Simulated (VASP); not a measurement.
Values are calculated unless marked as measured or tabulated.
# Does it matter? PREC in charges projected on sites

In 21 series on 20 materials only this choice changed; each option is compared with the first row's run of the same material. Wanted: projected electrons within 0.01 e; in other series: projected electrons within 0.01 e; projected moments within 0.01 μB.

| PREC | Runs | Within half of the tolerance | Further off | No result | Median time against the first row |
|---|---|---|---|---|---|
| Accurate | 21 | 21 | 0 | 0 | 1 |
| Normal | 21 | 21 | 0 | 0 | 0.74 |
| Single | 21 | 21 | 0 | 0 | 0.83 |

Times are compared on one kind of processor with the same number of cores, for runs of at least five seconds.

All of them give the same answer within the tolerance, so only the time decides.

Materials: Ag, C, CdTe, FeO, GaN, GaP, GaSb, Ge, InAs, InP, MgO, PbS, PbSe, Si, SiC, Sn, V, ZnS, Zr, ZrC.

Cost: 21 timed runs behind this needed 63 s to 10 min of wall time each (median 3.5 min), on 2 to 4 MPI ranks of various AMD EPYC and Intel Xeon processors. Launch command of the longest: `mpirun -np 2 vasp_std > vasp.out`. The hosts were shared, so the times are rough.
